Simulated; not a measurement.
Band structure of O

```
O
1.0
     2.45819    0.00000    0.00000
    -1.22910    2.12886    0.00000
     0.00000    0.00000    7.80733
O
4
Cartesian
  0.0000 1.4192 2.5616
  1.2291 0.7096 5.2457
  1.2291 0.7096 6.4653
  0.0000 1.4192 1.3421
```

Atoms are numbered in the order listed.

Structure from Materials Project entry mp-1066100 (possibly hypothetical), not relaxed further.

Solid oxygen carries moments on its molecules; these runs leave spin out.

Theory: DFT, r2SCAN, all-electron LAPW, scalar-relativistic.

Sampling and basis: a Γ-centred 19×19×6 k mesh, Fermi–Dirac smearing of 0.05 eV, basis error target 1 meV/atom, no spin polarisation.

Points in fractions of the reciprocal vectors of this cell: Γ (0, 0, 0), M (0.5, 0, 0), K (0.333, 0.333, 0), A (0, 0, 0.5), L (0.5, 0, 0.5), H (0.333, 0.333, 0.5). The path joins them by straight lines in the order Γ–M–K–Γ–A–L–H–A–L; legs that retrace an earlier one aren't tabulated. Energies are in eV from the Fermi level.

(1) Is there a gap?

(2) List the levels between -20 and 6.5 eV at the symmetry points.

Results:

(1) none: bands cross the Fermi level, a metal.

(2) 
Γ: -16.81, -16.24, -9.46, -8.18, -5.17 (×2), -5.15 (×2), 1.46 (×2), 1.51 (×2)
M: -14.96, -14.80, -9.91, -9.83, -7.68, -7.34, -6.14, -6.09, -2.50, -2.22, 0.67, 0.81
K: -14.66 (×2), -8.59, -8.55 (×2), -8.47, -7.32 (×2), -1.42, -1.22 (×2), -1.01
A: -16.54 (×2), -8.82 (×2), -5.16 (×4), 1.49 (×4)
L: -14.88 (×2), -9.86 (×2), -7.53 (×2), -6.11 (×2), -2.34 (×2), 0.74 (×2)
H: -14.66 (×2), -8.53 (×4), -7.35 (×2), -1.22 (×2), -1.20 (×2)

Time and hardware: the run behind this (4 atoms in its input) took 2.5 min of wall time on one thread (processor not recorded). The program was a development build.
